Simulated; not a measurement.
**What moves the field gradients of Rb4CdBr6?**

Cell of run 1: a structure deposited in the COD.

Space group R-3c:H (No. 167); a = 13.0330, c = 16.2680 Å, γ = 120.00°.

```csv
site,Wyckoff,site symmetry,x,y,z
Rb1,6a,32,0.0000,0.0000,0.2500
Rb3,18e,.2,0.0426,0.3333,0.5833
Cd,6b,-3.,0.0000,0.0000,0.0000
Br,36f,1,0.8554,0.3635,0.4325
```

One atom of each set is listed; the run and its k-mesh use a cell of 22 atoms with edges of 9.27, 9.27, 9.27 Å.

Relaxed positions (PBE, cell held):

Rb1 (0.0000, 0.0000, 0.2500)
Rb3 (0.0439, 0.3333, 0.5833)
Cd (0.0000, 0.0000, 0.0000)
Br (0.8575, 0.3644, 0.4335)

All runs are DFT with the program (plane waves and PAW, scalar-relativistic unless spin–orbit coupling is named, Γ-centred meshes, Fermi–Dirac smearing where given) in this cell.

Run 1: PBE, atoms as given; 420 eV, 3×3×3 k-points, smearing 0.02 eV.
Run 2: PBE, atoms relaxed; 420 eV, 3×3×3 k-points, smearing 0.02 eV.
Run 3: r2SCAN, at the relaxed atoms; 500 eV, 3×3×3 k-points, smearing 0.02 eV.

```
run  Rb1 V_zz (η)  Rb3 V_zz (η)   Br V_zz (η)
  1  -4.68 (0.00)  -2.51 (0.07)  14.65 (0.14)
  2  -4.47 (0.00)  -2.39 (0.08)  15.06 (0.14)
  3             ?             ?             ?
```

V_zz in 10²¹ V/m²; 3 of the 4 sets of like atoms are followed.

Problem. Estimate the row of run 3.

Solution. Rb1: -4.55 (0.00); Rb3: -2.42 (0.06); Br: 14.06 (0.17). It lies nearest to run 1, from whose tensors on these sites it differs by 0.60 at most (largest principal value of the difference, on Br). Taken one at a time, the functional (r2SCAN with its higher cutoff) moves the tensors on these sites by up to 1.01 (largest principal value of the change, on Br), the positions of the atoms (as given or relaxed) by 0.42 (Br).

Without spin–orbit coupling (the program notes it for Cd and Rb) the gradients can shift by some per cent, and by up to a factor of two, as the program warns.

Timing: 3 timed runs behind this (inputs of 22 atoms) took 77 s to 2.4 min of wall time each, on one thread of Arm Neoverse V1. Launch command: `dft run input.yaml --threads 1 --pin off --max-ram 3072MiB --backend cpu --events-out ev --progress --plain --runs-dir out`. The hosts were shared, and the program was a development build.
